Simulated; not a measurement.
ZnF2:

```
CELL_PARAMETERS angstrom
4.70480 0.00000 0.00000
0.00000 4.70480 0.00000
0.00000 0.00000 3.13380
ATOMIC_POSITIONS crystal
Zn 0.50000 0.50000 0.50000
Zn 0.00000 0.00000 0.00000
F 0.80240 0.19760 0.50000
F 0.69760 0.69760 0.00000
F 0.19760 0.80240 0.50000
F 0.30240 0.30240 0.00000
```

| Item | Value |
| --- | --- |
| Program | unnamed code |
| Task | relaxation of cell and atoms |
| Functional | PBE |
| Potentials or basis | NC |
| Cutoff | 1320 eV (not typed: the program's choice for these potentials) |
| k mesh | 6 × 6 × 9 |
| Occupations | fermi-dirac, width 0.05 eV |
| Spin | no spin polarisation |

At the start: volume 11.56 Å³/atom.

Q: Where does the relaxation end?

A: It ends after 7 steps and the volume is 12.16 Å³/atom (+5.2 %); space group P4_2/mnm (No. 136, to 0.05 Å).

The path:
```
step  energy change (eV)  largest force (eV/Å)  volume (Å³)
   1              0.0000                0.0227        69.37
   2             -0.0413                0.0372        70.96
   3             -0.0579                0.0370        72.70
   4             -0.0585                0.0128        72.78
   5             -0.0588                0.0020        72.93
   6             -0.0589                0.0002        72.95
   7             -0.0592                0.0001        72.95
```

Final structure:
```
CELL_PARAMETERS angstrom
4.79460 0.00000 0.00000
0.00000 4.79460 0.00000
0.00000 0.00000 3.17319
ATOMIC_POSITIONS crystal
Zn 0.50000 0.50000 0.50000
Zn 0.00000 0.00000 0.00000
F 0.80436 0.19564 0.50000
F 0.69564 0.69564 0.00000
F 0.19564 0.80436 0.50000
F 0.30436 0.30436 0.00000
```

Caveat: the plane-wave basis is chosen anew once the cell has moved, so the energies of steps on either side of that aren't comparable.

Run time: the PBE cell relaxation behind this (6 atoms in its input) took 1.9 min on 2 threads of Arm Neoverse V2, with a peak memory of 0.81 GiB. Launch command: `dft run input.yaml --threads 2 --pin off --max-ram 5632MiB --backend cpu --events-out ev --progress --plain --runs-dir out`. The host was shared, and the program was a development build.
